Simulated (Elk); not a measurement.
Runs of Elk 11.2.3 (patched build) on GaN. The structure is cubic, space group Fm-3m (No. 225). Conventional cell: a = 4.270 Å, b = 4.270 Å, c = 4.270 Å, α = 90.00°, β = 90.00°, γ = 90.00°. Ga (site symmetry m-3m) is surrounded by 6 N at 2.14 Å. N (site symmetry m-3m) is surrounded by 6 Ga at 2.14 Å. Measurements of this composition are mostly on another form, of space group No. 186.

| task | level | potentials or basis | cell | muffin-tin radii | gmaxvr | lmaxapw | lmaxo | nxlo | rgkmax | gap on the mesh (eV) | V0 of scaled cells (Å³/atom) | B0 (GPa) |
| --- | --- | --- | --- | --- | --- | --- | --- | --- | --- | --- | --- | --- |
| equation of state | PBE | APW+lo converged | as given | Ga 2.15, N 1.61 bohr | 20 | 10 | 8 | 2 | 10 | - | 9.72 | (b) |
| single point | PBE | APW+lo converged | as given | Ga 2.15, N 1.61 bohr | 20 | 10 | 8 | 2 | 10 | (a) | - | - |
| single point | PBE | APW+lo | as given | Ga 2.15, N 1.61 bohr | 14 | 9 | 8 | - | 8 | 0.56 | - | - |
| equation of state | PBEsol | APW+lo converged | as given | Ga 2.15, N 1.61 bohr | 20 | 10 | 8 | 2 | 10 | - | 9.40 | 233 |
| single point | PBE | APW+lo | atoms moved at random, drawn with an rms of 0.05 Å | Ga 2.09, N 1.56 bohr | 14 | 10 | 10 | - | 8 | 0.57 | - | - |

Alike in all rows: no spin polarisation; k mesh 11 × 11 × 11; smearing fermi-dirac 0.05 eV.

Estimate the missing entries.

(a) 0.55; (b) 209.

Caveats: an odd mesh through Γ misses points on the zone boundary, where band edges often lie (some runs); some core charge leaks from the spheres (some runs).

A k mesh can miss the band edges, and the runs leave out spin-orbit coupling on Ga.

Wall time of the runs with 2 atoms in the input: PBEsol equation of state, 3.4 min; PBE single point (4 runs), 14 s to 18 min each. They ran on 2 threads of various Arm Neoverse and Intel Xeon processors. Launch command: `OMP_NUM_THREADS=2 elk`. This isn't a like-for-like benchmark. The hosts were shared, so the times are rough.
